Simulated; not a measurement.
# SiP2O7: checks on the settings of a gradient run

Aim: follow the field gradients at the nuclei of SiP2O7 through further changes. The cell is a COD entry (perhaps calculated rather than measured). Its positions were relaxed in an earlier run. Planned: a check of shift.

A COD entry behind a cell of this session may itself be a prediction, so a difference from it is no test against experiment.

Program: an electronic-structure code. Level of theory: DFT, PBE, plane-wave PAW, default files, scalar-relativistic, as far as a step names no other. These are calculated values, not measurements.

1 further run of the same task is left out (it didn't finish).

## (1) Starting point

The structure is cubic, space group Pa-3 (No. 205). Conventional cell: a = 7.473 Å, b = 7.473 Å, c = 7.473 Å, α = 90.00°, β = 90.00°, γ = 90.00°. Si (site symmetry -3) is surrounded by 6 O at 1.73 Å. P (site symmetry 3) is surrounded by 4 O at 1.50 to 1.61 Å. O (site symmetry 1) is surrounded by 1 P at 1.50 Å and 1 Si at 1.73 Å. O (site symmetry -3) has 2 P at 1.61 Å as nearest neighbours.

Coordinates:

```xyz
40
Lattice="7.4730 0.0000 0.0000 0.0000 7.4730 0.0000 0.0000 0.0000 7.4730" Properties=species:S:1:pos:R:3 pbc="T T T"
Si    0.0000    0.0000    0.0000
Si    3.7365    0.0000    3.7365
Si    3.7365    3.7365    0.0000
Si    0.0000    3.7365    3.7365
P     2.8081    2.8081    2.8081
P     0.9284    4.6649    6.5446
P     6.5446    0.9284    4.6649
P     4.6649    6.5446    0.9284
P     4.6649    4.6649    4.6649
P     6.5446    2.8081    0.9284
P     0.9284    6.5446    2.8081
P     2.8081    0.9284    6.5446
O     3.2686    1.3784    2.8069
O     0.4679    6.0946    6.5434
O     7.0051    2.3581    4.6661
O     4.2044    5.1149    0.9296
O     2.8069    3.2686    1.3784
O     6.5434    0.4679    6.0946
O     4.6661    7.0051    2.3581
O     0.9296    4.2044    5.1149
O     1.3784    2.8069    3.2686
O     6.0946    6.5434    0.4679
O     2.3581    4.6661    7.0051
O     5.1149    0.9296    4.2044
O     4.2044    6.0946    4.6661
O     7.0051    1.3784    0.9296
O     0.4679    5.1149    2.8069
O     3.2686    2.3581    6.5434
O     4.6661    4.2044    6.0946
O     0.9296    7.0051    1.3784
O     2.8069    0.4679    5.1149
O     6.5434    3.2686    2.3581
O     6.0946    4.6661    4.2044
O     1.3784    0.9296    7.0051
O     5.1149    2.8069    0.4679
O     2.3581    6.5434    3.2686
O     3.7365    3.7365    3.7365
O     0.0000    3.7365    0.0000
O     0.0000    0.0000    3.7365
O     3.7365    0.0000    0.0000
```

The earlier run gave: gap on the mesh 5.82 eV, largest force 0.012 eV/Å, pressure 12.7 GPa.

Like atoms gathered into sites:

```tsv
site	atoms	first shell	V_zz (10²¹ V/m²)	η	C_Q (MHz)
Si	1, 2, 3, 4	6 O at 1.73 Å	-0.51	0.00	–
P	5, 6, 7, 8, …	4 O at 1.50–1.61 Å	5.12	0.00	–
O13	13, 14, 15, 16, …	1 P at 1.50 Å, 1 Si at 1.73 Å, angle 147°	12.00	0.26	-7.42 (¹⁷O)
O37	37, 38, 39, 40	2 P at 1.61 Å, angle 180°	17.04	0.00	-10.5 (¹⁷O)
```

V_zz is the principal component of the electric field gradient with the largest magnitude, η = (V_xx − V_yy)/V_zz and C_Q = eQV_zz/h. Quadrupole moments are those of Pyykkö's year-2017 table. A dash under C_Q marks elements without a common quadrupolar isotope.

## (2) Trying other settings (kpoints.mp_grid.shift = [0.5, 0.5, 0.5])

input.yaml

```yaml
crystal:
  lattice:
    - [7.473, 0.0, 0.0]
    - [0.0, 7.473, 0.0]
    - [0.0, 0.0, 7.473]
  atoms:
    - { symbol: Si, position: [0.0, 0.0, 0.0] }
    - { symbol: Si, position: [0.5, 0.0, 0.5] }
    - { symbol: Si, position: [0.5, 0.5, 0.0] }
    - { symbol: Si, position: [0.0, 0.5, 0.5] }
    - { symbol: P, position: [0.375770893, 0.375770893, 0.375770893] }
    - { symbol: P, position: [0.124229107, 0.624229107, 0.875770893] }
    - { symbol: P, position: [0.875770893, 0.124229107, 0.624229107] }
    - { symbol: P, position: [0.624229107, 0.875770893, 0.124229107] }
    - { symbol: P, position: [0.624229107, 0.624229107, 0.624229107] }
    - { symbol: P, position: [0.875770893, 0.375770893, 0.124229107] }
    - { symbol: P, position: [0.124229107, 0.875770893, 0.375770893] }
    - { symbol: P, position: [0.375770893, 0.124229107, 0.875770893] }
    - { symbol: O, position: [0.4373837871, 0.1844467521, 0.3756016861] }
    - { symbol: O, position: [0.0626162129, 0.8155532479, 0.8756016861] }
    - { symbol: O, position: [0.9373837871, 0.3155532479, 0.6243983139] }
    - { symbol: O, position: [0.5626162129, 0.6844467521, 0.1243983139] }
    - { symbol: O, position: [0.3756016861, 0.4373837871, 0.1844467521] }
    - { symbol: O, position: [0.8756016861, 0.0626162129, 0.8155532479] }
    - { symbol: O, position: [0.6243983139, 0.9373837871, 0.3155532479] }
    - { symbol: O, position: [0.1243983139, 0.5626162129, 0.6844467521] }
    - { symbol: O, position: [0.1844467521, 0.3756016861, 0.4373837871] }
    - { symbol: O, position: [0.8155532479, 0.8756016861, 0.0626162129] }
    - { symbol: O, position: [0.3155532479, 0.6243983139, 0.9373837871] }
    - { symbol: O, position: [0.6844467521, 0.1243983139, 0.5626162129] }
    - { symbol: O, position: [0.5626162129, 0.8155532479, 0.6243983139] }
    - { symbol: O, position: [0.9373837871, 0.1844467521, 0.1243983139] }
    - { symbol: O, position: [0.0626162129, 0.6844467521, 0.3756016861] }
    - { symbol: O, position: [0.4373837871, 0.3155532479, 0.8756016861] }
    - { symbol: O, position: [0.6243983139, 0.5626162129, 0.8155532479] }
    - { symbol: O, position: [0.1243983139, 0.9373837871, 0.1844467521] }
    - { symbol: O, position: [0.3756016861, 0.0626162129, 0.6844467521] }
    - { symbol: O, position: [0.8756016861, 0.4373837871, 0.3155532479] }
    - { symbol: O, position: [0.8155532479, 0.6243983139, 0.5626162129] }
    - { symbol: O, position: [0.1844467521, 0.1243983139, 0.9373837871] }
    - { symbol: O, position: [0.6844467521, 0.3756016861, 0.0626162129] }
    - { symbol: O, position: [0.3155532479, 0.8756016861, 0.4373837871] }
    - { symbol: O, position: [0.5, 0.5, 0.5] }
    - { symbol: O, position: [0.0, 0.5, 0.0] }
    - { symbol: O, position: [0.0, 0.0, 0.5] }
    - { symbol: O, position: [0.5, 0.0, 0.0] }
kpoints:
  mp_grid: { grid: [3, 3, 3], shift: [0.5, 0.5, 0.5] }
scf:
  occupations: { method: fermi_dirac, width: 0.02 }
hamiltonian:
  xc: pbe
  pseudopotentials: { kind: paw }
output:
  forces: true
  stress: true
  populations: true
  efg: { quadrupole_moments_barn: { O: -0.02558 }, contact_densities: true }
```

The run is started by

```sh
$ dft run input.yaml --threads 1 --pin off --max-ram 3072MiB --backend cpu --events-out ev --progress --plain --runs-dir out
```

What it wrote:

```text
Warning: RAYON_NUM_THREADS=1 ignored (pool sized by the plan → 1); use --threads N
Engine: dft, aarch64-unknown-linux-gnu
Pseudopotentials: kind: paw
Pseudopotential: Si, paw, valence charge 4, recommended cutoff 420 eV (normal), Si.paw
Pseudopotential: P, paw, valence charge 5, recommended cutoff 420 eV (normal), P.paw
Pseudopotential: O, paw, valence charge 6, recommended cutoff 420 eV (normal), O.paw
Functional definition: PBE
  parameter kappa = 0.804
  parameter beta = 0.06672455060314922
  exchange = pbe_x(kappa = kappa, mu = beta*pi^2/3)
  correlation = pbe_c(beta = beta)
Crystal: 40 atoms, lattice volume = 417.335 Å³
Basis set: ecut = 420 eV, 8217 PW (Γ), exchange–correlation on 100×100×100 points (8 copies of the dense FFT grid, shifted against one another)
Bands: 152, of which v1, the nominal top of the filled ones, is band 112 counted from 1 (111 counted from 0)
Symmetry: 24 space group operations
Space group: Pa-3 (ITA 205), of the structure as read, at distance tolerance 7.5e-5 Å
k-points: 4 of 27
Non-local potential: Si, projectors of the file, l = 0: 2, l = 1: 2, l = 2: 2
Non-local potential: P, projectors of the file, l = 0: 2, l = 1: 2, l = 2: 2
Non-local potential: O, projectors of the file, l = 0: 2, l = 1: 2, l = 2: 1
PAW form: soft (Blöchl's): semilocal exchange-correlation on the pseudo side does not see the compensation charge
PAW one-centre angular grid: Si, 110 points (default); XC on 64 Gauss nodes
PAW one-centre angular grid: P, 110 points (default); XC on 64 Gauss nodes
PAW one-centre angular grid: O, 110 points (default); XC on 64 Gauss nodes
Initial density: superposition of atomic densities (neutral atoms: chi_scale 0, normalization atom), corrected by the library's trained network
Initial wavefunctions: pseudopotential atomic-orbital guess
Functional: x = pbe(κ = 0.804, μ = 0.2195149727645171), c = pbe(β = 0.06672455060314922)
SCF iter   1: F=—  HF=-24495.375202 eV  |F-HF|=—  |Δ(HF+E_count)|=         —  Δρ=3.06e-3  dr2=2.13e-2  ethr=1.77e-3  ⟨swp⟩=7.5  Hψ=3203  notcnv=0  defer=94
preconditioner: auto → Resta (q_TF=auto, 2.460 Å⁻¹)  ε∞=3.3  [insulator: Δε(μ)=6.184 eV  Ē_g=17.783 eV  σ=0.020 eV  W_gap=1.00  n_scr=92 (ndim 8)  ℏωp=27.2 eV  f_vac=0.085  D(μ)=0.00/eV (n_scr^D=0)  ε∞_Penn≈3.3]
SCF iter   2: F=—  HF=-24495.375105 eV  |F-HF|=—  |Δ(HF+E_count)|=   9.67e-5  Δρ=1.38e-3  dr2=4.00e-3  ethr=9.51e-6  ⟨swp⟩=3.0  Hψ=1264  notcnv=0  defer=144
SCF iter   3: F=—  HF=-24495.378161 eV  |F-HF|=—  |Δ(HF+E_count)|=   3.06e-3  Δρ=4.96e-4  dr2=6.40e-4  ethr=1.79e-6  ⟨swp⟩=2.0  Hψ=890  notcnv=0  defer=144
SCF iter   4: F=—  HF=-24495.378564 eV  |F-HF|=—  |Δ(HF+E_count)|=   4.02e-4  Δρ=1.67e-4  dr2=1.13e-4  ethr=2.86e-7  ⟨swp⟩=2.0  Hψ=922  notcnv=0  defer=144
SCF iter   5: F=—  HF=-24495.378591 eV  |F-HF|=—  |Δ(HF+E_count)|=   2.74e-5  Δρ=5.88e-5  dr2=1.42e-5  ethr=5.03e-8  ⟨swp⟩=3.0  Hψ=838  notcnv=0  defer=144
SCF iter   6: F=—  HF=-24495.377832 eV  |F-HF|=—  |Δ(HF+E_count)|=   7.59e-4  Δρ=1.39e-5  dr2=8.29e-7  ethr=6.34e-9  ⟨swp⟩=2.0  Hψ=908  notcnv=0  defer=144
SCF iter   7: F=-24495.377833 eV  HF=-24495.377833 eV  |F-HF|=4.94e-8  |Δ(HF+E_count)|=   7.56e-7  Δρ=3.75e-6  dr2=4.50e-8  ethr=4.46e-11  ⟨swp⟩=16.8  Hψ=4338  notcnv=0
SCF 1 converged in 7 iterations: F = -24495.377833 eV  dr2 = 4.50e-8
SCF converged after 7 iterations
Free energy (F): -24495.377833 eV
Harris-Foulkes:  -24495.377833 eV  (|F-HF|=4.94e-8)
Internal energy: -24495.377833 eV  (E = F + TS)
E sigma→0 (E₀):  -24495.377833 eV
Fermi energy:    8.025249 eV
--- Per-component energies (eV) ---
[... 14 lines left out ...]
--- Forces (eV/Å), atoms counted from 1 ---
  atom   1  Si     0.00000000     0.00000000    -0.00000000
  atom   2  Si     0.00000000     0.00000000     0.00000000
  atom   3  Si    -0.00000000     0.00000000     0.00000000
  atom   4  Si    -0.00000000     0.00000000     0.00000000
  atom   5  P      0.00720043     0.00720043     0.00720043
  atom   6  P     -0.00720043    -0.00720043     0.00720043
  atom   7  P      0.00720043    -0.00720043    -0.00720043
  atom   8  P     -0.00720043     0.00720043    -0.00720043
  atom   9  P     -0.00720043    -0.00720043    -0.00720043
  atom  10  P      0.00720043     0.00720043    -0.00720043
  atom  11  P     -0.00720043     0.00720043     0.00720043
  atom  12  P      0.00720043    -0.00720043     0.00720043
  atom  13  O      0.00310688     0.00135030    -0.00135013
  atom  14  O     -0.00310688    -0.00135030    -0.00135013
  atom  15  O      0.00310688    -0.00135030     0.00135013
  atom  16  O     -0.00310688     0.00135030     0.00135013
  atom  17  O     -0.00135013     0.00310688     0.00135030
  atom  18  O     -0.00135013    -0.00310688    -0.00135030
  atom  19  O      0.00135013     0.00310688    -0.00135030
  atom  20  O      0.00135013    -0.00310688     0.00135030
  atom  21  O      0.00135030    -0.00135013     0.00310688
  atom  22  O     -0.00135030    -0.00135013    -0.00310688
  atom  23  O     -0.00135030     0.00135013     0.00310688
  atom  24  O      0.00135030     0.00135013    -0.00310688
  atom  25  O     -0.00310688    -0.00135030     0.00135013
  atom  26  O      0.00310688     0.00135030     0.00135013
  atom  27  O     -0.00310688     0.00135030    -0.00135013
  atom  28  O      0.00310688    -0.00135030    -0.00135013
  atom  29  O      0.00135013    -0.00310688    -0.00135030
  atom  30  O      0.00135013     0.00310688     0.00135030
  atom  31  O     -0.00135013    -0.00310688     0.00135030
  atom  32  O     -0.00135013     0.00310688    -0.00135030
  atom  33  O     -0.00135030     0.00135013    -0.00310688
  atom  34  O      0.00135030     0.00135013     0.00310688
  atom  35  O      0.00135030    -0.00135013    -0.00310688
  atom  36  O     -0.00135030    -0.00135013     0.00310688
  atom  37  O      0.00000000    -0.00000000    -0.00000000
  atom  38  O      0.00000000    -0.00000000    -0.00000000
  atom  39  O      0.00000000    -0.00000000    -0.00000000
  atom  40  O      0.00000000    -0.00000000     0.00000000
  max |Σ_I F_I| component: 7.81e-18 eV/Å
--- Stress (GPa, compression-positive) ---
       12.704000      -0.000000       0.000000
       -0.000000      12.704000       0.000000
        0.000000       0.000000      12.704000
  P = ⅓ Tr σ = 12.7040 GPa (127.040 kbar)
--- PAW observables at the nuclei: V_zz in 10²¹ V/m², potentials from the cell's mean, atoms counted from 1 ---
  atom   1  Si V_zz =    -0.514716   η = 0.0000   by run symmetry: allowed
            electrostatic potential = -1355.780876 V   contact ρ = 12797.808371 e/Å³
  atom   2  Si V_zz =    -0.514716   η = 0.0000   by run symmetry: allowed
            electrostatic potential = -1355.780876 V   contact ρ = 12797.808371 e/Å³
  atom   3  Si V_zz =    -0.514716   η = 0.0000   by run symmetry: allowed
            electrostatic potential = -1355.780876 V   contact ρ = 12797.808371 e/Å³
  atom   4  Si V_zz =    -0.514716   η = 0.0000   by run symmetry: allowed
            electrostatic potential = -1355.780876 V   contact ρ = 12797.808371 e/Å³
  atom   5  P  V_zz =    +5.116982   η = 0.0000   by run symmetry: allowed
            electrostatic potential = -1489.045847 V   contact ρ = 16005.845723 e/Å³
  atom   6  P  V_zz =    +5.116982   η = 0.0000   by run symmetry: allowed
            electrostatic potential = -1489.045847 V   contact ρ = 16005.845723 e/Å³
  atom   7  P  V_zz =    +5.116982   η = 0.0000   by run symmetry: allowed
            electrostatic potential = -1489.045847 V   contact ρ = 16005.845723 e/Å³
  atom   8  P  V_zz =    +5.116982   η = 0.0000   by run symmetry: allowed
            electrostatic potential = -1489.045847 V   contact ρ = 16005.845723 e/Å³
  atom   9  P  V_zz =    +5.116982   η = 0.0000   by run symmetry: allowed
            electrostatic potential = -1489.045847 V   contact ρ = 16005.845723 e/Å³
  atom  10  P  V_zz =    +5.116982   η = 0.0000   by run symmetry: allowed
            electrostatic potential = -1489.045847 V   contact ρ = 16005.845723 e/Å³
  atom  11  P  V_zz =    +5.116982   η = 0.0000   by run symmetry: allowed
            electrostatic potential = -1489.045847 V   contact ρ = 16005.845723 e/Å³
  atom  12  P  V_zz =    +5.116982   η = 0.0000   by run symmetry: allowed
            electrostatic potential = -1489.045847 V   contact ρ = 16005.845723 e/Å³
  atom  13  O  V_zz =   +11.998433   η = 0.2602   by run symmetry: allowed   C_q = -7.4213 MHz
            electrostatic potential = -621.413640 V   contact ρ = 2154.411436 e/Å³
  atom  14  O  V_zz =   +11.998433   η = 0.2602   by run symmetry: allowed   C_q = -7.4213 MHz
            electrostatic potential = -621.413640 V   contact ρ = 2154.411436 e/Å³
  atom  15  O  V_zz =   +11.998433   η = 0.2602   by run symmetry: allowed   C_q = -7.4213 MHz
            electrostatic potential = -621.413640 V   contact ρ = 2154.411436 e/Å³
  atom  16  O  V_zz =   +11.998433   η = 0.2602   by run symmetry: allowed   C_q = -7.4213 MHz
            electrostatic potential = -621.413640 V   contact ρ = 2154.411436 e/Å³
  atom  17  O  V_zz =   +11.998433   η = 0.2602   by run symmetry: allowed   C_q = -7.4213 MHz
            electrostatic potential = -621.413640 V   contact ρ = 2154.411436 e/Å³
  atom  18  O  V_zz =   +11.998433   η = 0.2602   by run symmetry: allowed   C_q = -7.4213 MHz
            electrostatic potential = -621.413640 V   contact ρ = 2154.411436 e/Å³
  atom  19  O  V_zz =   +11.998433   η = 0.2602   by run symmetry: allowed   C_q = -7.4213 MHz
            electrostatic potential = -621.413640 V   contact ρ = 2154.411436 e/Å³
  atom  20  O  V_zz =   +11.998433   η = 0.2602   by run symmetry: allowed   C_q = -7.4213 MHz
            electrostatic potential = -621.413640 V   contact ρ = 2154.411436 e/Å³
  atom  21  O  V_zz =   +11.998433   η = 0.2602   by run symmetry: allowed   C_q = -7.4213 MHz
            electrostatic potential = -621.413640 V   contact ρ = 2154.411436 e/Å³
  atom  22  O  V_zz =   +11.998433   η = 0.2602   by run symmetry: allowed   C_q = -7.4213 MHz
            electrostatic potential = -621.413640 V   contact ρ = 2154.411436 e/Å³
  atom  23  O  V_zz =   +11.998433   η = 0.2602   by run symmetry: allowed   C_q = -7.4213 MHz
            electrostatic potential = -621.413640 V   contact ρ = 2154.411436 e/Å³
  atom  24  O  V_zz =   +11.998433   η = 0.2602   by run symmetry: allowed   C_q = -7.4213 MHz
            electrostatic potential = -621.413640 V   contact ρ = 2154.411436 e/Å³
  atom  25  O  V_zz =   +11.998433   η = 0.2602   by run symmetry: allowed   C_q = -7.4213 MHz
            electrostatic potential = -621.413640 V   contact ρ = 2154.411436 e/Å³
  atom  26  O  V_zz =   +11.998433   η = 0.2602   by run symmetry: allowed   C_q = -7.4213 MHz
            electrostatic potential = -621.413640 V   contact ρ = 2154.411436 e/Å³
  atom  27  O  V_zz =   +11.998433   η = 0.2602   by run symmetry: allowed   C_q = -7.4213 MHz
            electrostatic potential = -621.413640 V   contact ρ = 2154.411436 e/Å³
  atom  28  O  V_zz =   +11.998433   η = 0.2602   by run symmetry: allowed   C_q = -7.4213 MHz
            electrostatic potential = -621.413640 V   contact ρ = 2154.411436 e/Å³
  atom  29  O  V_zz =   +11.998433   η = 0.2602   by run symmetry: allowed   C_q = -7.4213 MHz
            electrostatic potential = -621.413640 V   contact ρ = 2154.411436 e/Å³
  atom  30  O  V_zz =   +11.998433   η = 0.2602   by run symmetry: allowed   C_q = -7.4213 MHz
            electrostatic potential = -621.413640 V   contact ρ = 2154.411436 e/Å³
  atom  31  O  V_zz =   +11.998433   η = 0.2602   by run symmetry: allowed   C_q = -7.4213 MHz
            electrostatic potential = -621.413640 V   contact ρ = 2154.411436 e/Å³
  atom  32  O  V_zz =   +11.998433   η = 0.2602   by run symmetry: allowed   C_q = -7.4213 MHz
            electrostatic potential = -621.413640 V   contact ρ = 2154.411436 e/Å³
  atom  33  O  V_zz =   +11.998433   η = 0.2602   by run symmetry: allowed   C_q = -7.4213 MHz
            electrostatic potential = -621.413640 V   contact ρ = 2154.411436 e/Å³
  atom  34  O  V_zz =   +11.998433   η = 0.2602   by run symmetry: allowed   C_q = -7.4213 MHz
            electrostatic potential = -621.413640 V   contact ρ = 2154.411436 e/Å³
  atom  35  O  V_zz =   +11.998433   η = 0.2602   by run symmetry: allowed   C_q = -7.4213 MHz
            electrostatic potential = -621.413640 V   contact ρ = 2154.411436 e/Å³
  atom  36  O  V_zz =   +11.998433   η = 0.2602   by run symmetry: allowed   C_q = -7.4213 MHz
            electrostatic potential = -621.413640 V   contact ρ = 2154.411436 e/Å³
  atom  37  O  V_zz =   +17.034587   η = 0.0000   by run symmetry: allowed   C_q = -10.5363 MHz
            electrostatic potential = -619.684715 V   contact ρ = 2152.614525 e/Å³
  atom  38  O  V_zz =   +17.034587   η = 0.0000   by run symmetry: allowed   C_q = -10.5363 MHz
            electrostatic potential = -619.684715 V   contact ρ = 2152.614525 e/Å³
  atom  39  O  V_zz =   +17.034587   η = 0.0000   by run symmetry: allowed   C_q = -10.5363 MHz
            electrostatic potential = -619.684715 V   contact ρ = 2152.614525 e/Å³
  atom  40  O  V_zz =   +17.034587   η = 0.0000   by run symmetry: allowed   C_q = -10.5363 MHz
            electrostatic potential = -619.684715 V   contact ρ = 2152.614525 e/Å³
--- Band table (eV) ---
[... 4 lines left out ...]
--- Löwdin populations: 40 sites ---
  site symbol       q [e]
     0     Si      2.3053
     1     Si      2.3053
     2     Si      2.3053
     3     Si      2.3053
     4      P      2.7378
     5      P      2.7378
     6      P      2.7378
     7      P      2.7378
     8      P      2.7378
     9      P      2.7378
    10      P      2.7378
    11      P      2.7378
    12      O      6.7543
    13      O      6.7543
    14      O      6.7543
    15      O      6.7543
    16      O      6.7543
    17      O      6.7543
    18      O      6.7543
    19      O      6.7543
    20      O      6.7543
    21      O      6.7543
    22      O      6.7543
    23      O      6.7543
    24      O      6.7543
    25      O      6.7543
    26      O      6.7543
    27      O      6.7543
    28      O      6.7543
    29      O      6.7543
    30      O      6.7543
    31      O      6.7543
    32      O      6.7543
    33      O      6.7543
    34      O      6.7543
    35      O      6.7543
    36      O      6.7445
    37      O      6.7445
    38      O      6.7445
    39      O      6.7445
  spilling = 0.016939 (of n_electrons = 224.000000)
```

It took 39 s on 1 thread of Arm Neoverse V1, shared host; peak memory 0.8 GiB.

The run ends with gap on the mesh 6.17 eV, largest force 0.012 eV/Å, pressure 12.7 GPa.

What changed since step 1 (V_zz in 10²¹ V/m²):

| site | atoms | V_zz, PBE relaxed | V_zz, new settings | η, PBE relaxed | η, new settings |
| --- | --- | --- | --- | --- | --- |
| Si | 1, 2, 3, … | -0.51 | -0.51 | 0.00 | 0.00 |
| P | 5, 6, 7, … | 5.12 | 5.12 | 0.00 | 0.00 |
| O13 | 13, 14, 15, … | 12.00 | 12.00 | 0.26 | 0.26 |
| O37 | 37, 38, 39, … | 17.04 | 17.03 | 0.00 | 0.00 |

The sizes of the gradients above 0.15 moved by less than 0.1 % at any site. The free energy moved by +0.1 meV/atom.

## (3) Results

| quantity | value |
| --- | --- |
| state (step 1) | gap on the mesh 5.82 eV, largest force 0.012 eV/Å, pressure 12.7 GPa |
| V_zz by site, step 1 (10²¹ V/m²) | Si -0.51, P 5.12, O13 12.00, O37 17.04 |
| largest C_Q in size, step 1 | 10.5 MHz, ¹⁷O at O37 |
| step 2 (kpoints.mp_grid.shift = [0.5, 0.5, 0.5]) against step 1 | less than 0.1 % at any site |

What this shows: Site O37 (2 P at 1.61 Å, angle 180°) carries the largest gradient. At this cell the PBE pressure is 13 GPa, so with PBE the cell would grow if it were relaxed.

These are semilocal Kohn-Sham gaps, which aren't the measured quantity. Such gaps usually fall short of the measured ones.
